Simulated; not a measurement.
# HgTe: zone-centre modes

These are results of DFT r2SCAN, scalar-relativistic, plane waves, PAW, not measurements. Cutoff 500 eV, Γ-centred 6×6×4 k-points, Gaussian smearing of 0.05 eV. Spin–orbit coupling is left out, which can shift energies with elements as heavy as these. No spin polarisation.

The starting cell (relaxed at this level; this form isn't the usual structure):

```yaml
crystal:
  lattice:
    - [4.67503, 0.00000, 0.00000]
    - [-2.33752, 4.04870, 0.00000]
    - [0.00000, 0.00000, 10.38606]
  atoms:
    - { symbol: Hg, position: [0.30897, 0.30897, 0.00000] }
    - { symbol: Hg, position: [0.00000, 0.69103, 0.66667] }
    - { symbol: Hg, position: [0.69103, 0.00000, 0.33333] }
    - { symbol: Te, position: [0.48891, 0.48891, 0.50000] }
    - { symbol: Te, position: [0.00000, 0.51109, 0.16667] }
    - { symbol: Te, position: [0.51109, 0.00000, 0.83333] }
```

Harmonic modes by finite displacements of 0.02 Å, without the LO–TO term.

Task: At this geometry, is the structure stable against these modes?

Result: Yes: no mode is imaginary beyond 10 cm⁻¹, and only the three translations lie near zero.

Task: List the wavenumbers in cm⁻¹.

Result: 0, 0, 0, 21, 31, 32, 32, 52, 52, 54, 60, 60, 111, 123, 123, 172, 172, 177.

Cost: 1 run of about 24 core-minutes, on Intel Xeon Processor @ 2.50GHz (Skylake/Cascade Lake) (shared hosts).